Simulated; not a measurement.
## GaN (P6_3mc), ideal shear of a crystal plane

All numbers below come from DFT PBE, scalar-relativistic, plane waves, PAW. The runs took a 420 eV cutoff, a Γ-centred 10×10×3 mesh and Gaussian smearing (0.05 eV). No spin polarisation. Energies are free energies at this smearing, counted from the undisturbed cell; pressure is positive in compression.

The undisturbed cell (relaxed at this level):

```
Ga N
1.0
    -3.21843    0.00000    0.00000
    -1.60921   -2.78724    0.00000
     0.00000    0.00000   10.48606
Ga N
4 4
Direct
  0.33333 0.33333 0.15582
  0.33333 0.33333 0.65582
  0.66667 0.66667 0.90582
  0.66667 0.66667 0.40582
  0.33333 0.33333 0.84418
  0.33333 0.33333 0.34418
  0.66667 0.66667 0.09418
  0.66667 0.66667 0.59418
```

The cut lies on the cell's a–b face, a (0 0 1) plane (indices in the standard cell, whose axes needn't be the Cartesian ones shown) of area 8.97 Å², between layers 1.98 Å apart. Vector c is tilted by f times 1·a + 1·b (length 5.574 Å) with the atoms' Cartesian places fixed: one unrelaxed fault a cell. The traction is dγ/du, the slope of γ against the slip u in Å.

| f | γ (mJ/m²) | traction (GPa) |
| --- | --- | --- |
| 0.0000 | 0 | 0.0 |
| 0.0833 | 334 | 14.2 |
| 0.1667 | 1226 | 22.2 |
| 0.2500 | 2141 | 14.5 |
| 0.3333 | 2462 | 0.0 |
| 0.4167 | 2333 | -3.0 |
| 0.5000 | 2363 | 5.3 |
| 0.5833 | 2792 | 11.5 |
| 0.6667 | 3145 | 0.0 |
| 0.7500 | 2606 | -22.2 |
| 0.8333 | 1377 | -27.1 |
| 0.9167 | 352 | -15.3 |

Read off the first barrier and the stress needed to climb it, and compare with Frenkel's sinusoid.

The first sampled maximum lies at f = 0.333, a slip of 1.86 Å, with γ ≈ 2462 mJ/m², which stands in for the unstable fault energy γ_us, and the steepest sampled slope before it is 22.2 GPa. A sinusoid γ = γ_us sin²(πu/λ) with its maximum there has λ = 3.72 Å and a largest slope πγ_us/λ = 20.8 GPa (1 mJ/m² per Å = 0.01 GPa). The stand-in is too high: a rotation axis of order three or more passes through this point, so the curvature is the same in every direction of the plane and the point is a peak of the γ-surface, which slip goes round.

Is there a metastable fault on this line?

The samples dip to a local minimum of 2333 mJ/m² at f = 0.417. It lies off the rotation axes, between two maxima that lie on them, so it is most likely the pass between two peaks of the γ-surface: a saddle for slip across the line, a better estimate of γ_us, and no metastable fault.

The cut is rigid; relaxing the faces lowers these energies and usually the stresses.

Cost: 12 runs of about 5.7 core-minutes in all, on Arm Neoverse V1 (shared hosts).